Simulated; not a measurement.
Zr2CN:

```xyz
4
Lattice="1.6450 0.9497 5.3726 -1.6450 0.9497 5.3726 0.0000 -1.8995 5.3726" Properties=species:S:1:pos:R:3 pbc="T T T"
Zr    0.0000    0.0000    4.0445
Zr    0.0000    0.0000   12.0734
N     0.0000    0.0000    8.0589
C     0.0000    0.0000    0.0000
```

The cell comes from a database or a generator and needn't be the stable form of this composition.

Program: an electronic-structure code. Alike in all runs: no spin polarisation; cell as given; basis error allowed 0.002 eV/atom.

Q: Order these runs on this cell by their pressure, lowest first.
A. level r2SCAN; potentials or basis all-electron LAPW, scalar-relativistic; k mesh 9 × 9 × 9; cutoff (eV) 252; smearing fermi-dirac 0.05 eV; mesh quality not flagged
B. level PBEsol; potentials or basis all-electron LAPW, non-relativistic; k mesh 9 × 9 × 9; cutoff (eV) 252; smearing fermi-dirac 0.05 eV; mesh quality not flagged
C. level PBEsol; potentials or basis all-electron LAPW, scalar-relativistic; k mesh 5 × 5 × 5; cutoff (eV) 252; smearing fermi-dirac 0.03 eV; mesh quality coarse
D. level LDA; potentials or basis all-electron LAPW, scalar-relativistic; k mesh 9 × 9 × 9; cutoff (eV) 251; smearing fermi-dirac 0.05 eV; mesh quality not flagged

A: D (-10.3 GPa), C (-5.9 GPa), B (-4.3 GPa), A (-0.2 GPa).

Caveats: some runs use coarse meshes; the k mesh is thin for a metal, which can move the energy by tens of meV per atom (some runs); relativity is left out, which matters for the heavier elements (some runs).

Wall-clock times with 4 atoms in the input: PBEsol single point, 7.2 s; LDA band structure, 28 s; PBEsol band structure, 29 s; r2SCAN band structure, 30 s. They ran on 2 threads of Arm Neoverse V2. Launch command: `dft run input.yaml --threads 2 --pin off --max-ram 8192MiB --backend cpu --events-out ev --progress --plain --runs-dir out`. This isn't a like-for-like benchmark. The hosts were shared, and the program was a development build.
